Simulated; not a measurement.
A sound run on YNiC2 (Amm2), total moment held at 0 μB (DFT, LDA, PAW with the program's default frozen-core files, scalar-relativistic):

```yaml
crystal:
  lattice:
    - [3.61051776, 0.0, 0.0]
    - [0.0, 2.24279581, 2.99123466]
    - [0.0, -2.24279581, 2.99123466]
  atoms:
    - { symbol: "Y", position: [0.0, 0.00313647, 0.00313647] }
    - { symbol: Ni, position: [0.5, 0.61343209, 0.61343209] }
    - { symbol: C, position: [0.5, 0.45584038, 0.15059106] }
    - { symbol: C, position: [0.5, 0.15059106, 0.45584038] }
magnetization:
  spin_polarized: true
  initial_magnetization: 0.0
  spin_locking: { lock_magnetization: hard }
kpoints:
  mp_grid: { grid: [9, 9, 9] }
scf:
  occupations: { method: fermi_dirac, width: 0.1 }
  lower_state_search: "off"
hamiltonian:
  xc: lda
  pseudopotentials: { kind: paw }
output:
  forces: true
  stress: true
  eigenvalues: true
```

It converged in 11 iterations. The moment is held at zero, and no site carries one. Pressure -8.29 GPa.

The input is then changed, output keys apart:

```diff
-  mp_grid: { grid: [9, 9, 9] }
+  mp_grid: { grid: [9, 9, 9], shift: [0.5, 0.5, 0.5] }
```

Task: How does the run end?

Result: The calculation finished and met its thresholds. Free energy -10006.6110 eV against -10006.6101 eV, cell moment 0.00 μB, pressure -8.31 GPa. The change did no harm here: the energy is that of the sound run to 1 meV per atom.
```
Warning: output.stress: scf.convergence.dr2_threshold = 1e-7 eV (the SCF's general default) is looser than the 4e-10 eV advised for a printed stress (1e-10 eV for each atom of the cell: 4). What an SCF threshold leaves in a stress goes as its square root, and in the free energy as the threshold itself, and one threshold admits the most on a small cell: of the crystals measured, under no hybrid fun …
Engine: dft
Pseudopotentials: kind: paw
Pseudopotential: Y, paw, valence charge 11, recommended cutoff 420 eV (normal), Y.paw
Pseudopotential: Ni, paw, valence charge 18, recommended cutoff 420 eV (normal), Ni.paw
Pseudopotential: C, paw, valence charge 4, recommended cutoff 420 eV (normal), C.paw
Functional definition: SPW92
  exchange = slater_x
  correlation = pw_c
Crystal: 4 atoms, lattice volume = 48.444 Å³
Basis set: ecut = 420 eV, 955 PW (Γ)
Bands: 23, of which v1, the nominal top of the filled ones, is band 19 counted from 1 (18 counted from 0)
Symmetry: 4 space group operations
Space group: Amm2 (ITA 38), of the structure as read, at distance tolerance 3.6e-5 Å
k-points: 125 of 729 (time reversal used)
Non-local potential: Y, projectors of the file, l = 0: 3, l = 1: 2, l = 2: 2, l = 3: 1
Non-local potential: Ni, projectors of the file, l = 0: 3, l = 1: 2, l = 2: 3, l = 3: 1
Non-local potential: C, projectors of the file, l = 0: 2, l = 1: 2, l = 2: 1
[...]
  Σ components = -10006.610998   (vs F -10006.610998, Δ=0.00e0)
--- Forces (eV/Å), atoms counted from 1 ---
  atom   1  Y      0.00000000     0.00000000    -0.00997555
  atom   2  Ni     0.00000000     0.00000000     0.07322255
  atom   3  C      0.00000000    -0.12039170    -0.03161838
  atom   4  C      0.00000000     0.12039170    -0.03161838
  max |Σ_I F_I| component: 1.02e-5 eV/Å
--- Stress (GPa, compression-positive) ---
       -7.119312       0.000000       0.000000
        0.000000      -8.679063       0.000000
        0.000000       0.000000      -9.127117
  P = ⅓ Tr σ = -8.3085 GPa (-83.085 kbar)
--- Band table (eV; the first three rows and the last of 250) ---
  k-point 0 ↑: bands = ["-89.5455", "-50.5634", "-50.5061", "-50.0596", "-28.7324", "-8.8242", "-8.7380", "-8.7103", "-2.0157", "5.4058", "6.7511", "8.4236", "9.4299", "10.2835", "10.9259", "11.3117", "11.5306", "12.3835", "14.0980", "14.1070", "15.4479", "16.9509", "17.4557"]
  k-point 1 ↑: bands = ["-89.5455", "-50.5634", "-50.5062", "-50.0596", "-28.7289", "-8.8190", "-8.7933", "-8.7195", "-1.8942", "5.2324", "6.7380", "8.6746", "9.3015", "10.3314", "10.9180", "11.1728", "11.3467", "12.1587", "13.9146", "14.6408", "15.4541", "17.0067", "17.4723"]
  k-point 2 ↑: bands = ["-89.5454", "-50.5635", "-50.5063", "-50.0596", "-28.7233", "-8.9053", "-8.8025", "-8.7169", "-1.6874", "4.8183", "7.0307", "8.8624", "9.0916", "10.4240", "10.6130", "10.9707", "11.3968", "11.9946", "13.7980", "15.2100", "15.4831", "17.1331", "17.4449"]
  k-point 124 ↓: bands = ["-89.5454", "-50.5637", "-50.5068", "-50.0604", "-28.6794", "-9.1259", "-8.9379", "-8.8327", "-1.3192", "5.5230", "6.2503", "7.9585", "8.4876", "9.8646", "10.5050", "11.4111", "11.8562", "12.0606", "12.9941", "15.5647", "17.9720", "18.5875", "18.9407"]
```

Run times: of two timed runs behind this (inputs of 4 atoms), the shorter needed 8 s of wall time and the longer 10 s, on 2 threads of Arm Neoverse V1. Launch command: `dft run input.yaml --threads 2 --pin off --max-ram 6144MiB --backend cpu --events-out ev --progress --plain --runs-dir out`. The hosts were shared, and the program was a development build.
